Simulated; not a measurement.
**Y2WO6: Quadrupolar parameters**

The cell is a computed structure from the Materials Project (it need not be an observed phase), taken as it stands.

```cif
data_Y2WO6
_symmetry_space_group_name_H-M 'P2/c'
_symmetry_Int_Tables_number 13
_cell_length_a 7.6311
_cell_length_b 5.3452
_cell_length_c 11.3706
_cell_angle_alpha 90.000
_cell_angle_beta 104.505
_cell_angle_gamma 90.000
loop_
_atom_site_label
_atom_site_type_symbol
_atom_site_symmetry_multiplicity
_atom_site_Wyckoff_symbol
_atom_site_fract_x
_atom_site_fract_y
_atom_site_fract_z
Y1 Y 4 g 0.2033 0.1867 0.5779
Y2 Y 2 e 0.0000 0.2611 0.2500
Y4 Y 2 f 0.5000 0.3175 0.2500
W W 4 g 0.2780 0.7459 0.3863
O13 O 4 g 0.6341 0.8464 0.9521
O14 O 4 g 0.1501 0.4743 0.4299
O16 O 4 g 0.7109 0.0154 0.2283
O19 O 4 g 0.5096 0.6426 0.3870
O23 O 4 g 0.7867 0.4614 0.7717
O24 O 4 g 0.0627 0.0403 0.8963
```

One atom of each set is listed.

Method: Kohn–Sham DFT, r2SCAN, plane waves and PAW, scalar-relativistic, 500 eV cutoff, Γ-centred 3×4×2 k-points, Fermi–Dirac smearing 0.02 eV.

V_zz is the principal component of the electric field gradient with the largest magnitude, η = (V_xx − V_yy)/V_zz and C_Q = eQV_zz/h.

¹⁷O: I = 5/2, Q = -25.58 mb. Quadrupole moments are those of Pyykkö's year-2017 table.

Q: Give the quadrupolar parameters of the distinct sites.

A: 

```tsv
site	atoms	first shell	V_zz (10²¹ V/m²)	η	C_Q (MHz)
Y1	4	7 O at 2.24–2.40 Å	3.32	0.87	–
Y2	2	8 O at 2.26–2.53 Å	6.63	0.67	–
Y4	2	8 O at 2.32–2.44 Å	-3.76	0.66	–
W	4	6 O at 1.85–2.06 Å	-26.3	0.34	–
O13	4	1 W at 1.87 Å, 2 Y at 2.28–2.43 Å	-3.22	0.38	1.99
O14	4	1 W at 1.88 Å, 2 Y at 2.24–2.37 Å; also 1 Y at 3.23 Å	3.71	0.90	-2.30
O16	4	1 W at 1.96 Å, 3 Y at 2.34–2.53 Å	4.05	0.74	-2.51
O19	4	1 W at 1.85 Å, 2 Y at 2.31–2.32 Å	-2.71	0.56	1.68
O23	4	1 W at 2.06 Å, 3 Y at 2.24–2.44 Å	-3.87	0.67	2.39
O24	4	1 W at 2.03 Å, 3 Y at 2.26–2.40 Å	-3.87	0.74	2.39
```

Y, W have no stable isotope with a ground-state quadrupole moment in the table, so no C_Q is given.

The largest force is 0.3 eV/Å, so the atoms aren't at the calculated equilibrium and relaxing them would move these values. Without spin–orbit coupling the gradients at and beside W can be off by some per cent, at some sites by more.

Timing: the run behind this (36 atoms in its input) took 4 min (wall time) on one thread of Arm Neoverse V2. Launch command: `dft run input.yaml --threads 1 --pin off --max-ram 3072MiB --backend cpu --events-out ev --progress --plain --runs-dir out`. The host was shared, and the program was a development build.
